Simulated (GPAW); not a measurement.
Input of a GPAW 26.7.0 run:

run.py

```python
from ase import Atoms
from ase.filters import FrechetCellFilter
from ase.io import write
from ase.optimize import LBFGS
from gpaw import GPAW, PW

atoms = Atoms(['Zr', 'O', 'O'],
              cell=[[0.0, 2.5450727058, 2.5450727058],
                    [2.5450727058, 0.0, 2.5450727058],
                    [2.5450727058, 2.5450727058, 0.0]],
              scaled_positions=[[0.0, 0.0, 0.0],
                                [0.75, 0.75, 0.75],
                                [0.25, 0.25, 0.25]],
              pbc=True)

calc = GPAW(mode=PW(800),
            xc='RPBE',
            kpts={'size': (9, 9, 9), 'gamma': True},
            occupations={'name': 'fermi-dirac', 'width': 0.05},
            nbands=24,
            convergence={'density': 1e-05, 'forces': 0.0001},
            maxiter=150,
            txt='gpaw.txt')
atoms.calc = calc
opt = LBFGS(FrechetCellFilter(atoms), trajectory='relax.traj', logfile='-')
done = opt.run(fmax=0.05, steps=60)
calc.write('gs.gpw')
write('result.traj', atoms)
print('Converged:', done)
print('Cell:', atoms.cell.cellpar().round(4))
print('Volume:', round(atoms.get_volume(), 4))
print(atoms.get_scaled_positions().round(5))
```

Potentials or basis: the program's PAW data sets (release 1.2.1) made for this functional, pw.

The run is started by

```console
$ OMP_NUM_THREADS=1 python run.py
```

(1) What does it give for the band gap on the k mesh?

(2) What does it give for the relaxed cell?

(3) Predict the relaxed volume.

## Answers

(1) 3.37 eV, indirect (least direct gap 3.84 eV).

(2) a = 3.633 Å, b = 3.633 Å, c = 3.633 Å, α = 60.00°, β = 60.00°, γ = 60.00°.

(3) 11.30 Å³/atom.

Caveat: the real-space grid changes only in steps as the cell moves; an odd mesh through Γ misses points on the zone boundary, where band edges often lie.

Run time: the RPBE cell relaxation behind this (3 atoms in its input) took 66 s of wall time on one thread of Arm Neoverse V2. The host was shared with other jobs, which can slow a run.
